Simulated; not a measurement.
**Structures of ZnSe: which is lowest?**

Plane-wave DFT with scalar-relativistic PAW potentials, cutoff 500 eV, Γ-centred meshes chosen by cell and gap, Gaussian smearing with energies taken to zero width. Every cell was relaxed (cell and atoms) in a run of its own, within the symmetry of its start. Functional: r2SCAN.

Relaxed structures (starts from databases or built by putting these elements on another compound's sites):
A. P6_3mc, 4 atoms in the computed cell, a = 3.999 Å, c = 6.571 Å; sites (symmetry × multiplicity) Zn 3m. × 2, Se 3m. × 2; start: database
B. F-43m, 2 atoms in the computed cell, a = 5.665 Å; sites (symmetry × multiplicity) Zn -43m × 4, Se -43m × 4; start: database

Rank them by energy. Could pressure change the order?

```tsv
structure	group	E − E(lowest) (meV/atom)	V (Å³/atom)	gap on mesh (eV)
B	F-43m	0.0	22.72	1.87
A	P6_3mc	4.0	22.75	1.92
```

B is lowest, 4 meV/atom under A. The two lowest differ in volume by under 3 %, too little for a first-order estimate of what pressure does to that pair (other pairs aren't weighed here); with rigid cells even 3 % in favour of the higher one would need about 1 GPa. Other structures may lie lower than all of these, and vibrations aren't counted.

Run times: of two timed runs behind this (r2SCAN cell relaxation; inputs of 2 to 4 atoms), the shorter took 2.1 s of wall time and the longer 49 s, on 1 to 8 threads of Intel Xeon 6975P-C (Granite Rapids) or Intel Xeon Platinum 8488C (Sapphire Rapids). The hosts were shared with other jobs. The program was a development build.
